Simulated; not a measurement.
# A plane-wave run on NaNiO$_{2}$

The input, for the program (plane waves, PAW):

```yaml
crystal:
  lattice:
    - [0.0, 2.889139, 0.0]
    - [2.692152, -1.444569, 0.0]
    - [-0.714547, 1.444569, -5.289346]
  atoms:
    - { symbol: O, position: [0.278, 0.761, 0.205] }
    - { symbol: O, position: [0.722, 0.239, 0.795] }
    - { symbol: Ni, position: [0.0, 0.0, 0.0], spin: 0.97 }
    - { symbol: Na, position: [0.5, 0.5, 0.5] }
kpoints:
  mp_grid: { grid: [7, 7, 7], shift: [0, 0, 0] }
magnetization:
  spin_polarized: true
scf:
  occupations: { method: fermi_dirac }
hamiltonian:
  pseudopotentials: { kind: paw }
  xc: hse06
basis:
  ecutwfc: 420
  fft_grid_basis: typed
output:
  forces: true
  stress: true
  eigenvalues: true
  bader: true
  populations: true
  elf: true
  write_potential: true
  volumetric_format: npy
  dos:
    e_range: [-12, 8]
    de: 0.05
    projected: { site_lists: { Na: [Na], Ni: [Ni], O: [O] } }
```

Magnetic state (reached from a saved solution, and it need not be the lowest): Ni3 up.

Output (shortened):

```
Warning: output.stress: scf.convergence.dr2_threshold = 1e-7 eV (the SCF's general default) is looser than the 4e-10 eV advised for a printed stress (1e-10 eV for each atom of the cell: 4).
Warning: output.stress: scf.exx.energy_threshold = 1e-6 eV is looser than the 4e-8 eV advised for a stress under a hybrid functional (1e-8 eV for each atom of the cell: 4). Every SCF of the exchange loop can meet its threshold on dr2 while the loop round them stops early: no threshold on dr2 bounds what that leaves in the stress. Set scf.exx.energy_threshold to 4e-8 eV or tighter.
Pseudopotentials: kind: paw
Pseudopotential: O, paw, valence charge 6, recommended cutoff 420 eV (normal), O.paw
Pseudopotential: Ni, paw, valence charge 18, recommended cutoff 420 eV (normal), Ni.paw
Pseudopotential: Na, paw, valence charge 9, recommended cutoff 420 eV (normal), Na.paw
Functional definition: HSE06
  exchange = pbe_x - a*pbe_x_sr(omega) + a*exact_x_sr(omega)
  correlation = pbe_c
Crystal: 4 atoms, lattice volume = 41.141 Å³
Basis set: ecut = 420 eV, 801 PW (Γ), exchange–correlation on 40×48×80 points (8 copies of the dense FFT grid, shifted against one another)
Bands: 24, of which v1, the nominal top of the filled ones, is band 20 counted from 1 (19 counted from 0)
Symmetry: 4 space group operations
Space group: C2/m (ITA 12), of the structure as read, at distance tolerance 3.5e-5 Å
Magnetic group: BNS 12.58 (UNI 65), of the structure as read, at distance tolerance 3.5e-5 Å
k-points: 100 of 343
Initial density: superposition of atomic densities (chi_scale 0.1, normalization cell, long waves kept (reshape's long-wave potential 0.10 eV rms))
Starting moments: Σ|m| = 0.97 μB on 1 of 4 sites
Magnetization: 1.0000 μB (20.0000 up, 19.0000 down)
Absolute magnetization: 1.2218 μB (∫|ρ↑−ρ↓|, with the PAW one-centre terms)
Spin contamination: 0.0453 ħ² per cell (⟨S²⟩ above its minimum at these occupations)
Per-site moments (μB) at R_I (Å): [(0.0044, 0.8132), (0.0044, 0.8132), (0.9689, 0.8132), (0.0011, 0.9546)]
Free energy (F): -8458.7740 eV
Frozen-core exchange: fock
Harris-Foulkes:  -8458.7740 eV  (|F-HF|=5.46e-12)
Internal energy: -8458.7740 eV  (E = F + TS)
E sigma→0 (E₀):  -8458.7740 eV
Entropy (-TS):    0.0000 eV (-0.009 meV/atom)
Fermi energy:    8.1754 eV
--- Per-component energies (eV) ---
  E_band       = -726.6643
  E_kinetic    = 745.3913
  E_local      = -6250.2438  (includes V_loc(G=0)·N_el)
  E_nonlocal   = 843.3251
  E_hartree    = 2512.4828
  E_xc         = -217.0655
  E_vxc        = -275.5981  (∫ρ·V_xc dr)
  E_exx        = -177.5654  (= α·E_x^exact, valence–valence)
  E_paw        = -2078.0700  (= ΣΔE_a)
  E_vpaw       = -459.3789  (= ΣTr[D̂ρ^β])
  E_aug_tail   = 0.0053  (compensation charges beyond the density's cutoff)
  E_ewald      = -3836.7302
  E_core_change = -0.3035  (= ΣΔE_core)
  E_smearing   =  0.0000  (= −TS)
--- Forces (eV/Å), atoms counted from 1 ---
  atom   1  O      0.6354     0.0000     1.4000
  atom   2  O     -0.6354     0.0000    -1.4000
  atom   3  Ni     0.0000     0.0000     0.0000
  atom   4  Na     0.0000     0.0000     0.0000
--- Stress (GPa, compression-positive) ---
       -7.9114       0.0000      -4.8086
        0.0000     -14.3389       0.0000
       -4.8086       0.0000     -11.0700
  P = ⅓ Tr σ = -11.1068 GPa (-111.068 kbar)
--- Löwdin populations: 4 sites ---
  site symbol       q [e]    m [muB]
     0      O      6.9644     0.0124
     1      O      6.9644     0.0124
     2     Ni     16.6555     0.9689
     3     Na      8.2463     0.0034
  spilling = 0.0043 (of n_electrons = 39.0000)
--- Bader charges: 4 sites ---
  site symbol  charge [e]  shift [e]    m [muB]
     0      O     -1.1533     0.0035     0.0003
     1      O     -1.1533     0.0035     0.0003
     2     Ni      1.4427     0.0076     0.9974
     3     Na      0.8639     0.0007     0.0020
```

Origin: a database entry at a rescaled volume. Caveats: the exchange threshold is loose for a stress; the SCF threshold is loose for a stress; atoms or cell far from equilibrium.

The run behind this (4 atoms in its input) took 8.3 min of wall time on 2 threads (processor not recorded). The program was a development build.
